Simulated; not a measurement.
## Cs2PdI2Br4 single point

Input file of the program:

```yaml
crystal:
  lattice:
    - [-4.260556, 4.260556, 4.559511]
    - [4.260556, -4.260556, 4.559511]
    - [4.260556, 4.260556, -4.559511]
  atoms:
    - { symbol: Pd, position: [0.0, 0.0, 0.0] }
    - { symbol: I, position: [0.34815, 0.34815, 0.0] }
    - { symbol: I, position: [0.65185, 0.65185, 0.0] }
    - { symbol: Cs, position: [0.75, 0.25, 0.5] }
    - { symbol: Cs, position: [0.25, 0.75, 0.5] }
    - { symbol: Br, position: [0.20356, 0.20356, 0.40712] }
    - { symbol: Br, position: [0.20356, 0.79644, 0.0] }
    - { symbol: Br, position: [0.79644, 0.79644, 0.59288] }
    - { symbol: Br, position: [0.79644, 0.20356, 0.0] }
  symmetry: { tolerance: 0.0003 }
kpoints:
  mp_grid: { grid: [4, 4, 4], shift: [0, 0, 0] }
  band_path:
    path:
      - [0.0, 0.0, 0.0]
      - [0.0, 0.0, 0.5]
      - [0.25, 0.25, 0.25]
      - [0.0, 0.5, 0.0]
      - [0.0, 0.0, 0.0]
      - [0.5, 0.5, -0.5]
      - [0.4682911, 0.5317089, -0.4682911]
      - [-0.4682911, 0.4682911, 0.4682911]
      - [0.0, 0.0, 0.0]
      - [0.0, 0.0, 0.5]
      - [-0.4365822, 0.4365822, 0.5]
    npoints: 6
magnetization:
  spin_polarized: false
scf:
  occupations: { method: fermi_dirac }
  lower_state_search: "off"
  max_iter: 200
hamiltonian:
  pseudopotentials: { kind: paw }
  xc: r2scan
basis:
  ecutwfc: 500
  fft_grid_basis: typed
output:
  forces: true
  stress: true
  eigenvalues: true
  bader: true
  populations: true
  elf: true
  write_potential: true
  volumetric_format: npy
  dos:
    e_range: [-12, 8]
    de: 0.05
    projected: { site_lists: { Br: [Br], Cs: [Cs], I: [I], Pd: [Pd] } }
checkpoint:
  read: saved_state
```

The run starts from an earlier solution of this cell. 

Excerpt of what it printed:

```
Pseudopotentials: kind: paw
Pseudopotential: Pd, paw, valence charge 18, recommended cutoff 500 eV (meta_gga), Pd.paw
Pseudopotential: I, paw, valence charge 17, recommended cutoff 500 eV (meta_gga), I.paw
Pseudopotential: Cs, paw, valence charge 9, recommended cutoff 500 eV (meta_gga), Cs.paw
Pseudopotential: Br, paw, valence charge 7, recommended cutoff 500 eV (meta_gga), Br.paw
Functional definition: r2SCAN
  exchange = r2scan_x(k0 = k0, k1 = k1, a1 = a1)
  correlation = r2scan_c
Crystal: 9 atoms, lattice volume = 331.063 Å³
Basis set: ecut = 500 eV, 8373 PW (Γ), exchange–correlation on 240×240×240 points (64 copies of the dense FFT grid, shifted against one another)
Bands: 59, of which v1, the nominal top of the filled ones, is band 49 counted from 1 (48 counted from 0)
Symmetry: 16 space group operations
Space group: I4/mmm (ITA 139), of the structure as read, at distance tolerance 2.1e-3 Å
k-points: 13 of 64
Initial density: read from a saved state, or passed on in memory by an earlier SCF of this step, an earlier step, the calling program or the single point that the run made first
Functional: x = r2scan, c = r2scan; τ floored in thin density (d = 2e-4 eV/Å³)
SCF iter   1: F=-44595.0905 eV  Δρ=7.22e-4  dr2=8.83e-4  dr2_τ=6.93e-4
SCF iter   2: F=-44595.0909 eV  Δρ=3.62e-4  dr2=3.31e-4  dr2_τ=7.70e-5
SCF iter   3: F=-44595.0909 eV  Δρ=2.35e-4  dr2=2.39e-4  dr2_τ=2.05e-5
SCF iter   4: F=-44595.0911 eV  Δρ=4.97e-5  dr2=1.01e-5  dr2_τ=6.99e-7
SCF iter   5: F=-44595.0912 eV  Δρ=1.28e-5  dr2=6.09e-7  dr2_τ=9.09e-8
SCF iter   6: F=-44595.0912 eV  Δρ=4.07e-6  dr2=6.27e-8  dr2_τ=5.79e-9
Free energy (F): -44595.0912 eV
Harris-Foulkes:  -44595.0912 eV  (|F-HF|=1.19e-7)
Internal energy: -44595.0892 eV  (E = F + TS)
E sigma→0 (E₀):  -44595.0902 eV
Entropy (-TS):   -0.0019 eV (-0.216 meV/atom)
Fermi energy:    4.4870 eV
--- Per-component energies (eV) ---
  E_band       = -1421.2553
  E_kinetic    = 1711.4294
  E_local      = -10290.6882  (includes V_loc(G=0)·N_el)
  E_nonlocal   = 372.8557
  E_hartree    = 4620.1558
  E_xc         = -1730.0575
  E_vxc        = -1245.0144  (∫ρ·V_xc dr)
  E_paw        = -32714.3251  (= ΣΔE_a)
  E_vpaw       = -1279.9675  (= ΣTr[D̂ρ^β])
  E_aug_tail   = 0.0000  (compensation charges beyond the density's cutoff)
  E_vtau       = 69.8162  (kinetic-family band-sum trace: ∫τ·v_τ [+ j·A + Jᵃ·Aᵃ] dr)
  E_ewald      = -6563.6204
  E_core_change = -0.8390  (= ΣΔE_core)
  E_smearing   = -0.0019  (= −TS)
--- Forces (eV/Å), atoms counted from 1 ---
  atom   1  Pd     0.0000     0.0000     0.0000
  atom   2  I      0.0000     0.0000    -0.4532
  atom   3  I      0.0000     0.0000     0.4532
  atom   4  Cs     0.0000     0.0000     0.0000
  atom   5  Cs     0.0000     0.0000     0.0000
  atom   6  Br     0.0169     0.0169     0.0000
  atom   7  Br    -0.0169     0.0169     0.0000
  atom   8  Br    -0.0169    -0.0169     0.0000
  atom   9  Br     0.0169    -0.0169     0.0000
--- Stress (GPa, compression-positive) ---
        0.2728       0.0000       0.0000
        0.0000       0.2728       0.0000
        0.0000       0.0000       0.2996
  P = ⅓ Tr σ = 0.2818 GPa (2.818 kbar)
--- Bader charges: 9 sites ---
  site symbol  charge [e]  shift [e]
     0     Pd      0.4668     0.0102
     1      I     -0.0916     0.0000
     2      I     -0.0916     0.0000
     3     Cs      0.8610     0.0000
     4     Cs      0.8610     0.0000
     5     Br     -0.5014     0.0025
     6     Br     -0.5014     0.0025
     7     Br     -0.5014     0.0025
     8     Br     -0.5014     0.0025
```

Origin: a database entry at a rescaled volume.

Timing: the run behind this (9 atoms in its input) took 2.7 min of wall time on one thread (processor not recorded). The program was a development build.
